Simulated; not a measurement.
Orbital-resolved density of states of Te2Pd

```
CELL_PARAMETERS angstrom
4.02800 0.00000 0.00000
-2.01400 3.48835 0.00000
0.00000 0.00000 5.11800
ATOMIC_POSITIONS crystal
Te 0.33333 0.66667 0.25000
Te 0.66667 0.33333 0.75000
Pd 0.00000 0.00000 0.00000
```

Atom numbers follow the list: Te1, Te2, Pd3.

The cell comes from COD entry 1539191, which wasn't checked; take it as a given geometry. It is an old determination, and later ones may differ.

Spin polarisation is left out, and whether a magnetic state lies lower isn't shown here.

No spin–orbit coupling, which matters for the heavy atoms here.

Method: DFT, PBE, all-electron LAPW, scalar-relativistic.

Settings: a Γ-centred 11×11×7 k mesh, Fermi–Dirac smearing of 0.05 eV, basis error target 1 meV/atom, no spin polarisation.

States per eV for one atom of each kind, in 0.4 eV bins named by their centres, from the Fermi level, projected on a minimal set of Löwdin-orthogonalised atomic shells; orbitals are real harmonics on the Cartesian axes, equal curves share a column, and empty bins are left out, as is all above 6.5 eV, near the top of the computed bands.

Pd3 4d:

```
# E all dz2 dxz=dyz dx2-y2=dxy
-13.1 0.01 0.00 0.00 0.00
-12.7 0.01 0.00 0.00 0.00
-12.3 0.03 0.00 0.01 0.01
-11.9 0.10 0.00 0.03 0.02
-11.5 0.26 0.00 0.07 0.06
-11.1 0.14 0.00 0.03 0.04
-10.7 0.04 0.00 0.01 0.01
-6.7 0.02 0.00 0.00 0.01
-6.3 0.28 0.02 0.05 0.08
-5.9 1.16 0.16 0.17 0.33
-5.5 1.41 0.07 0.32 0.35
-5.1 2.47 0.14 0.65 0.51
-4.7 1.55 0.36 0.27 0.33
-4.3 1.83 0.42 0.35 0.35
-3.9 5.04 0.89 1.23 0.84
-3.5 2.55 1.24 0.17 0.49
-3.1 2.06 0.47 0.42 0.38
-2.7 1.49 0.50 0.23 0.27
-2.3 0.95 0.34 0.11 0.19
-1.9 0.52 0.13 0.08 0.12
-1.5 0.43 0.07 0.09 0.09
-1.1 0.22 0.02 0.06 0.05
-0.7 0.14 0.01 0.04 0.03
-0.3 0.15 0.01 0.04 0.03
0.1 0.29 0.02 0.08 0.05
0.5 0.39 0.02 0.12 0.07
0.9 0.33 0.01 0.10 0.06
1.3 0.34 0.01 0.09 0.07
1.7 0.37 0.01 0.10 0.08
2.1 0.16 0.01 0.05 0.03
2.5 0.01 0.00 0.00 0.00
4.1 0.02 0.00 0.00 0.01
4.5 0.01 0.00 0.00 0.00
4.9 0.01 0.00 0.00 0.00
5.3 0.01 0.00 0.00 0.00
5.7 0.01 0.00 0.00 0.00
```

Te1 5p:

```
# E all pz px=py
-13.5 0.01 0.01 0.00
-13.1 0.04 0.02 0.01
-12.7 0.06 0.03 0.02
-12.3 0.06 0.02 0.02
-11.9 0.07 0.03 0.02
-11.5 0.06 0.04 0.01
-11.1 0.03 0.02 0.01
-10.7 0.01 0.01 0.00
-6.7 0.03 0.01 0.01
-6.3 0.37 0.12 0.12
-5.9 1.12 0.41 0.35
-5.5 0.78 0.21 0.29
-5.1 0.81 0.13 0.34
-4.7 0.67 0.18 0.25
-4.3 0.47 0.17 0.15
-3.9 0.66 0.20 0.23
-3.5 0.19 0.02 0.08
-3.1 0.59 0.17 0.21
-2.7 0.84 0.31 0.26
-2.3 0.82 0.27 0.27
-1.9 0.63 0.19 0.22
-1.5 0.82 0.30 0.26
-1.1 0.62 0.19 0.21
-0.7 0.50 0.15 0.18
-0.3 0.32 0.13 0.09
0.1 0.47 0.21 0.13
0.5 0.65 0.23 0.21
0.9 0.61 0.20 0.20
1.3 0.76 0.28 0.24
1.7 0.94 0.39 0.28
2.1 0.43 0.18 0.12
2.5 0.04 0.02 0.01
3.7 0.01 0.00 0.00
4.1 0.04 0.02 0.01
4.5 0.04 0.01 0.01
4.9 0.03 0.01 0.01
5.3 0.05 0.01 0.02
5.7 0.03 0.01 0.01
6.1 0.02 0.00 0.01
```

Te1 5s:

```
# E all
-13.5 0.15
-13.1 0.27
-12.7 0.38
-12.3 0.50
-11.9 0.88
-11.5 1.27
-11.1 0.61
-10.7 0.24
-10.3 0.02
-6.3 0.01
-5.9 0.02
-5.5 0.02
-5.1 0.03
-4.7 0.06
-4.3 0.05
-3.9 0.09
-3.5 0.01
-3.1 0.03
-2.7 0.03
-2.3 0.03
-1.9 0.03
-1.5 0.04
-1.1 0.02
-0.7 0.02
-0.3 0.02
0.1 0.03
0.5 0.04
0.9 0.03
1.3 0.02
1.7 0.01
```

Run time: the run behind this (3 atoms in its input) took 1.9 min of wall time on one thread (processor not recorded). The program was a development build.
